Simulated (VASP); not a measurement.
# HfTe2 (P-3m1) in VASP: a series of runs

One crystal, HfTe2, is run at these levels: PBE+D3(BJ); tasks: single point, relaxation of cell and atoms.

All numbers are computed with VASP 6.6.1; they aren't measurements. Logs are shortened: lines on timing, memory, paths and dates and some standing lists are left out, and cuts for length are marked.

## 1. The structure

It takes space group P-3m1 (No. 164, trigonal). The conventional cell has a = 3.889 Å, b = 3.889 Å, c = 6.569 Å, α = 90.00°, β = 90.00°, γ = 120.00°. Hf (site symmetry -3m) is surrounded by 6 Te at 2.87 Å. Around Te (site symmetry 3m) lie 3 Hf at 2.87 Å.

The cell is a database's computed one.

## 2. Single point, PBE+D3(BJ)

File INCAR:

```
SYSTEM = HfTe2
PREC = Accurate
ENCUT = 520
EDIFF = 1E-6
ISMEAR = 0
SIGMA = 0.1
LREAL = .False.
LASPH = .True.
NELM = 100
ALGO = Fast
ISIF = 2
LWAVE = .False.
LCHARG = .False.
GGA = PE
IVDW = 12
NBANDS = 18
```

File KPOINTS:

```
regular mesh
0
Gamma
  12 12 6
  0 0 0
```

File POSCAR:

```
HfTe2
1.0
    3.8886405009      0.0000000000      0.0000000000
   -1.9443202505      3.3676614600      0.0000000000
    0.0000000000      0.0000000000      6.5687985133
Hf Te
1 2
Direct
    0.0000000000      0.0000000000      0.0000000000
    0.3333333333      0.6666666667      0.2727777165
    0.6666666667      0.3333333333      0.7272222835
```

Potentials or basis: VASP PAW PBE potentials, release 64 (Hf_pv, Te).

Launch:

```console
cat potpaw_PBE.64/Hf_pv/POTCAR potpaw_PBE.64/Te/POTCAR > POTCAR
mpirun -np 1 vasp_std > vasp.out
```

OUTCAR:

```text
SYSTEM = HfTe2
   PREC = Accurate
   ENCUT = 520
   EDIFF = 1E-6
   ISMEAR = 0
   LREAL = .False.
   LASPH = .True.
   NELM = 100
   ISIF = 2
   GGA = PE
   IVDW = 12
 IVDW          = 12

 ion  position               nearest neighbor table
   1  0.000  0.000  0.000-   2 2.87   3 2.87   3 2.87   2 2.87   3 2.87   2 2.87
   2  0.333  0.667  0.273-   1 2.87   1 2.87   1 2.87
   3  0.667  0.333  0.727-   1 2.87   1 2.87   1 2.87

  LATTYP: Found a hexagonal cell.
 ALAT       =     3.8886405009
 C/A-ratio  =     1.6892275107

  Lattice vectors:

 A1 = (   3.8886405009,   0.0000000000,   0.0000000000)
 A2 = (  -1.9443202505,   3.3676614600,   0.0000000000)
 A3 = (   0.0000000000,   0.0000000000,   6.5687985133)

Analysis of symmetry for initial positions (statically):
=====================================================================
 Subroutine PRICEL returns:
 Original cell was already a primitive cell.

 Routine SETGRP: Setting up the symmetry group for a
 hexagonal supercell.

 Subroutine GETGRP returns: Found 12 space group operations
 (whereof 12 operations were pure point group operations)
 out of a pool of 24 trial point group operations.

The static configuration has the point symmetry D_3d.

Analysis of symmetry for dynamics (positions and initial velocities):
=====================================================================
 Subroutine PRICEL returns:
 Original cell was already a primitive cell.

 Routine SETGRP: Setting up the symmetry group for a
 hexagonal supercell.

 Subroutine GETGRP returns: Found 12 space group operations
 (whereof 12 operations were pure point group operations)
 out of a pool of 24 trial point group operations.

The dynamic configuration has the point symmetry D_3d.

 Subroutine INISYM returns: Found 12 space group operations
 (whereof 12 operations are pure point group operations),
 and found     1 'primitive' translations

----------------------------------------------------------------------------------------

                                     Primitive cell

  volume of cell :      86.0225

  direct lattice vectors                    reciprocal lattice vectors
     3.888640501  0.000000000  0.000000000     0.257159282  0.148470981  0.000000000
    -1.944320250  3.367661460  0.000000000     0.000000000  0.296941962  0.000000000
     0.000000000  0.000000000  6.568798513     0.000000000  0.000000000  0.152234841

  length of vectors
     3.888640501  3.888640501  6.568798513     0.296941962  0.296941962  0.152234841

  position of ions in fractional coordinates (direct lattice)
     0.000000000  0.000000000  0.000000000
     0.333333333  0.666666667  0.272777717
     0.666666667  0.333333333  0.727222283

  ion indices of the primitive-cell ions
   primitive index   ion index
                 1           1
                 2           2
                 3           3

----------------------------------------------------------------------------------------

 KPOINTS: regular mesh

Automatic generation of k-mesh.
 Grid dimensions read from file:
 generate k-points for:   12   12    6

 Generating k-lattice:

  Cartesian coordinates                     Fractional coordinates (reciprocal lattice)
     0.021429940  0.012372582  0.000000000     0.083333333  0.000000000  0.000000000
     0.000000000  0.024745163  0.000000000     0.000000000  0.083333333  0.000000000
     0.000000000  0.000000000  0.025372474     0.000000000  0.000000000  0.166666667

  Length of vectors
     0.024745163  0.024745163  0.025372474

  Shift w.r.t. Gamma in fractional coordinates (k-lattice)
     0.000000000  0.000000000  0.000000000

 Subroutine IBZKPT returns following result:
 ===========================================

 Found    100 irreducible k-points:

 Following reciprocal coordinates:
            Coordinates               Weight
  0.000000  0.000000  0.000000      1.000000
  0.083333  0.000000  0.000000      6.000000
  0.166667 -0.000000  0.000000      6.000000
  0.250000 -0.000000  0.000000      6.000000
  0.333333 -0.000000  0.000000      6.000000
  0.416667 -0.000000  0.000000      6.000000
[... 16 lines left out ...]
  0.166667 -0.000000  0.166667      6.000000
  0.000000  0.166667  0.166667      6.000000
 [... further k-points ...]
   k-points           NKPTS =    100   k-points in BZ     NKDIM =    100   number of bands    NBANDS=     18
   number of dos      NEDOS =    301   number of ions     NIONS =      3
   total plane-waves  NPLWV =  45000
   dimension x,y,z NGX =    30 NGY =   30 NGZ =   50
   dimension x,y,z NGXF=    60 NGYF=   60 NGZF=  100
   ions per type =               1   2
   NGX,Y,Z   is equivalent  to a cutoff of  12.83, 12.83, 12.65 a.u.
   NGXF,Y,Z  is equivalent  to a cutoff of  25.65, 25.65, 25.31 a.u.
 SYSTEM =  HfTe2
   PREC   = accura    normal or accurate (medium, high low for compatibility)
   ISTART =      0    job   : 0-new  1-cont  2-samecut
   ICHARG =      2    charge: 1-file 2-atom 10-const
   ISPIN  =      1    spin polarized calculation?
   LNONCOLLINEAR =      F non collinear calculations
   LSORBIT =      F    spin-orbit coupling
   LASPH  =      T    aspherical Exc in radial PAW
   ENCUT  =  520.0 eV  38.22 Ry    6.18 a.u.   7.23  7.23 12.21*2*pi/ulx,y,z
   NELM   =    100;   NELMIN=  2; NELMDL= -5     # of ELM steps
   EDIFF  = 0.1E-05   stopping-criterion for ELM
   LREAL  =      F    real-space projection
   EDIFFG = 0.1E-04   stopping-criterion for IOM
   NSW    =      0    number of steps for IOM
   IBRION =     -1    ionic relax: 0-MD 1-quasi-New 2-CG
   NFREE  =      0    steps in history (QN), initial steepest desc. (CG)
   ISIF   =      2    stress and relaxation
   ISYM   =      2    0-nonsym 1-usesym 2-fastsym
   POTIM  = 0.5000    time-step for ionic-motion
   TEBEG  =    0.0;   TEEND  =   0.0 temperature during run
   PSTRESS=    0.0 pullay stress
   NELECT =      22.0000    total number of electrons
   NUPDOWN=      -1.0000    fix difference up-down
   EMIN   =  10.00;   EMAX   =-10.00  energy-range for DOS
   EFERMI =   0.00;   METHOD = LEGACY
   ISMEAR =     0;   SIGMA  =   0.10  broadening in eV -4-tet -1-fermi 0-gaus
   EFERMI_NEDOS =   21; number of points for ismear=-14 and -15
   IALGO  =     68    algorithm
   IMIX   =      4    mixing-type and parameters
     AMIX     =   0.40;   BMIX     =  1.00
     AMIX_MAG =   1.60;   BMIX_MAG =  1.00
  volume/ion in A,a.u.               =      28.67       193.50
  Fermi-wavevector in a.u.,A,eV,Ry     =   1.039150  1.963709 14.692023  1.079833
  Thomas-Fermi vector in A             =   2.173667
   LORBIT       =      0    0 simple, 1 ext, 2 COOP (PROOUT), +10 PAW based schemes
   GGA     = PE    functional components
   LHFCALC =     F    Hartree Fock is set to
   AEXX    =    0.0000 exact exchange contribution
   IVDW    =    12    specifies the selected vdW correction
   LEPSILON=     F    determine dielectric tensor
   LRPA    =     F    only Hartree local field effects (RPA)
 non-spin polarized calculation
 RMM-DIIS sequential band-by-band and
 Gauss-broadening in eV      SIGMA  =   0.10
  energy-cutoff  :      520.00
  volume of cell :       86.02
 maximum number of plane-waves:      2340
 NGX is ok and might be reduce to    30
   NGX = 15   NGY = 15   NGZ = 25

 number of electron      21.9999997 magnetization

 Free energy of the ion-electron system (eV)
  ---------------------------------------------------
  ext. energy  EPLUGINS =         0.00000000
  ---------------------------------------------------
  free energy    TOTEN  =       -18.62325274 eV

  energy without entropy =      -18.61913782  energy(sigma->0) =      -18.62119528

 E-fermi :   6.0127     XC(G=0):  -9.8250

 val. band max:        6.0058042208   @ k =   0.5000  -0.0000   0.1667
 cond. band min:       6.0151103982   @ k =   0.5000  -0.0000   0.0000
 fundamental gap:      0.0093061773
 Fermi energy:         6.0126940729

 k-point     1 :       0.0000    0.0000    0.0000
  band No.  band energies     occupation
      1     -25.4246      2.00000
      2     -25.4246      2.00000
      3     -25.4211      2.00000
      4      -6.4622      2.00000
      5      -4.8124      2.00000
      6       0.4083      2.00000
[... 10 lines left out ...]
     17      10.4178      0.00000
     18      10.6667      0.00000

 k-point     2 :       0.0833    0.0000    0.0000
  band No.  band energies     occupation
      1     -25.4303      2.00000
      2     -25.4259      2.00000
      3     -25.4199      2.00000
      4      -6.3849      2.00000
      5      -4.7924      2.00000
      6       0.5102      2.00000
[... 10 lines left out ...]
     17      11.0189      0.00000
     18      11.1907      0.00000

 k-point     3 :       0.1667   -0.0000    0.0000
  band No.  band energies     occupation
      1     -25.4458      2.00000
      2     -25.4295      2.00000
      3     -25.4164      2.00000
      4      -6.1612      2.00000
      5      -4.7377      2.00000
      6       0.8071      2.00000
[... 10 lines left out ...]
     17      11.7559      0.00000
     18      12.0370      0.00000

 k-point     4 :       0.2500   -0.0000    0.0000
  band No.  band energies     occupation
      1     -25.4669      2.00000
      2     -25.4344      2.00000
      3     -25.4117      2.00000
      4      -5.8173      2.00000
      5      -4.6648      2.00000
      6       1.2646      2.00000
[... 375 lines left out ...]
      4      -6.3098      2.00000
      5      -4.9412      2.00000
      6       0.7938      2.00000
[... 10 lines left out ...]
     17      11.0475      0.00000
     18      11.6917      0.00000

 k-point    23 :       0.1667   -0.0000    0.1667
  band No.  band energies     occupation
      1     -25.4458      2.00000
      2     -25.4295      2.00000
      3     -25.4164      2.00000
      4      -6.0848      2.00000
      5      -4.8778      2.00000
      6       1.0745      2.00000
[... 10 lines left out ...]
     17      11.9754      0.00000
     18      12.4289      0.00000

 k-point    24 :       0.0000    0.1667    0.1667
  band No.  band energies     occupation
      1     -25.4458      2.00000
      2     -25.4295      2.00000
      3     -25.4164      2.00000
      4      -6.0950      2.00000
      5      -4.8571      2.00000
      6       1.0183      2.00000
[... 10 lines left out ...]
     17      11.4874      0.00000
     18      11.8409      0.00000

 [... further k-points ...]

------------------------ aborting loop because EDIFF is reached ----------------------------------------

 Edisp (eV)   -1.36987

 E8    (eV) :    -0.6608

  FORCE on cell =-STRESS in cart. coord.  units (eV):
  Direction    XX          YY          ZZ          XY          YZ          ZX
  --------------------------------------------------------------------------------------
  -------------------------------------------------------------------------------------
  Total      -0.10410    -0.10410    -0.11214     0.00000     0.00000     0.00000
  in kB      -1.93896    -1.93896    -2.08867     0.00000     0.00000     0.00000
  external pressure =       -1.99 kB  Pullay stress =        0.00 kB

 VOLUME and BASIS-vectors are now :
 -----------------------------------------------------------------------------
  energy-cutoff  :      520.00
  volume of cell :       86.02
      direct lattice vectors                 reciprocal lattice vectors
     3.888640501  0.000000000  0.000000000     0.257159282  0.148470981  0.000000000
    -1.944320250  3.367661460  0.000000000     0.000000000  0.296941962  0.000000000
     0.000000000  0.000000000  6.568798513     0.000000000  0.000000000  0.152234841

 POSITION                                       TOTAL-FORCE (eV/Angst)
 -----------------------------------------------------------------------------------
      0.00000      0.00000      0.00000        -0.000000      0.000000      0.000000
     -0.00000      2.24511      1.79182         0.000000     -0.000000     -0.019156
      1.94432      1.12255      4.77698        -0.000000      0.000000      0.019156
 -----------------------------------------------------------------------------------
    total drift:                               -0.000000     -0.000000      0.000000

  FREE ENERGIE OF THE ION-ELECTRON SYSTEM (eV)
  ---------------------------------------------------
  free  energy   TOTEN  =       -19.9931192700 eV

  energy  without entropy=      -19.9890043525  energy(sigma->0) =      -19.99106181
```

Run time: 89 s. Hardware: 1 thread of Intel Xeon 6975P-C (Granite Rapids), shared host; peak memory 0.32 GiB.

What came out:

- Free energy: -19.9931 eV
- Pressure: -0.2 GPa
- Largest force: 0.019 eV/Å
- Band gap on the k mesh: none (metal or under the smearing width)
- Dispersion energy per atom: -0.457 eV

Forces in eV/Å, atoms in the order of the input:
```
Hf   0.000  0.000  0.000
Te   0.000  0.000 -0.019
Te   0.000  0.000  0.019
```

Levels at points of the mesh, in eV from the Fermi level:
```csv
k point,band 9,band 10,band 11,band 12,band 13,band 14
"(0.00, 0.00, 0.00)",0.30,0.56,0.56,0.69,1.00,1.00
"(0.50, 0.00, 0.00)",-2.78,-2.06,-1.38,0.00,2.65,2.76
"(0.00, 0.00, 0.50)",-1.94,0.19,0.19,0.97,0.97,1.46
"(0.50, 0.00, 0.50)",-2.42,-1.06,-0.76,-0.28,2.64,2.78
```

The run has no spin-orbit coupling, so splittings on Hf, Te are missing.

(Part 1 of 2 ends here.)
